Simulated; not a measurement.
A crystal relaxed with r2SCAN in a PAW code has space group P6/mmm (No. 191) and a = 6.355 Å, c = 3.279 Å.

```
atom  site       x       y       z
  La    2d  0.3333  0.6667  0.5000
  Xx    3f  0.5000  0.5000  0.0000
```

r2SCAN gives an indirect gap of 1.92 eV, from A to Γ; the least direct gap is 2.42 eV at Γ. HSE06 gives an indirect gap of 2.81 eV, from A to Γ; the least direct gap is 3.28 eV at Γ. Meshes: r2SCAN 6×6×8, HSE06 6×6×4.

**Question.** Which element is Xx?
A. S
B. O
C. Se
D. Te

**Answer.** B. Xx is O: a 5-atom cell of La2O3 started from a crystallographic database. La is surrounded by 6 O at 2.46 Å; O is surrounded by 4 La at 2.46 Å.

Spin-unpolarised throughout; all numbers are computed.

The runs are scalar-relativistic, without spin-orbit coupling.

The meshes of the hybrids are coarse, so their gaps aren't converged to the digits shown.

Cost: 7 timed runs behind this (inputs of 5 atoms) took 10 s to 11 min of wall time each (median 2 min), on one thread of AMD EPYC 7R13 (Zen 3), plus one NVIDIA H100 GPU for 2 of the runs. The hosts were shared with other jobs. The program was a development build.
